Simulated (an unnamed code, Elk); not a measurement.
**HfN by two all-electron programs**

```
Hf N
1.0
     0.00000    2.25900    2.25900
     2.25900    0.00000    2.25900
     2.25900    2.25900    0.00000
Hf N
1 1
Direct
  0.00000 0.00000 0.00000
  0.50000 0.50000 0.50000
```

Atoms are numbered in the order listed.

The cell comes from COD entry 1539063, which wasn't checked; take it as a given geometry.

Spin polarisation is left out, and whether a magnetic state lies lower isn't shown here.

No spin–orbit coupling, which matters for the heavy atoms here.

Levels of theory: DFT, PBE, all-electron LAPW, scalar-relativistic (unnamed code); DFT, PBE, all-electron APW+lo, Dirac cores, scalar-relativistic bands (Elk 11.2.3 with local patches).

For LAPW: a Γ-centred 10×10×10 k mesh, Fermi–Dirac smearing of 0.03 eV, basis error target 1 meV/atom, no spin polarisation. Elk uses a Γ-centred 9×9×9 k mesh, Fermi–Dirac smearing of 0.0136 eV, R·Kmax = 8 on the mean sphere radius, lmax = 10.

Levels are in eV from the Fermi level of each run, named by the unnamed code's filling and matched by band index.

Task: Give the gap or its absence and band levels at some symmetry points as each program finds them.

Result: Gap: none: with an odd electron count and no spin polarisation the bands can't all be full, a metal in this set-up (spin order or a larger cell could open a gap).
```json
{"quantity": "third level below zero at X (0.500, 0.000, 0.500)", "unnamed code": "-3.870", "Elk": "-3.830", "difference": "+0.040"}
{"quantity": "highest filled level at X (0.500, 0.000, 0.500)", "unnamed code": "-3.695", "Elk": "-3.646", "difference": "+0.049"}
{"quantity": "lowest empty level at X (0.500, 0.000, 0.500)", "unnamed code": "4.044", "Elk": "4.150", "difference": "+0.106"}
{"quantity": "third empty level at X (0.500, 0.000, 0.500)", "unnamed code": "5.472", "Elk": "5.583", "difference": "+0.111"}
{"quantity": "third level below zero at W (0.500, 0.250, 0.750)", "unnamed code": "-6.185", "Elk": "-6.142", "difference": "+0.043"}
{"quantity": "highest filled level at W (0.500, 0.250, 0.750)", "unnamed code": "-5.540", "Elk": "-5.492", "difference": "+0.048"}
{"quantity": "lowest empty level at W (0.500, 0.250, 0.750)", "unnamed code": "1.088", "Elk": "1.143", "difference": "+0.055"}
{"quantity": "third empty level at W (0.500, 0.250, 0.750)", "unnamed code": "5.482", "Elk": "5.594", "difference": "+0.112"}
{"quantity": "third level below zero at U (0.625, 0.250, 0.625)", "unnamed code": "-5.601", "Elk": "-5.554", "difference": "+0.047"}
{"quantity": "highest filled level at U (0.625, 0.250, 0.625)", "unnamed code": "-0.881", "Elk": "-0.834", "difference": "+0.047"}
{"quantity": "lowest empty level at U (0.625, 0.250, 0.625)", "unnamed code": "3.820", "Elk": "3.893", "difference": "+0.073"}
{"quantity": "third empty level at U (0.625, 0.250, 0.625)", "unnamed code": "5.961", "Elk": "6.079", "difference": "+0.118"}
```

Task: How closely do the listed levels (all under 8 eV) agree, and where least?

Result: On average within 71 meV; the largest difference is 118 meV, for the third empty level at U (0.625, 0.250, 0.625). Mesh, smearing or basis can differ between the runs, so the differences give a measure of numerical error and don't rank the programs.

Wall-clock with 2 atoms in the input: unnamed code, 14 s, on one thread (processor not recorded). Time covers all that its run computed. The unnamed code was a development build.
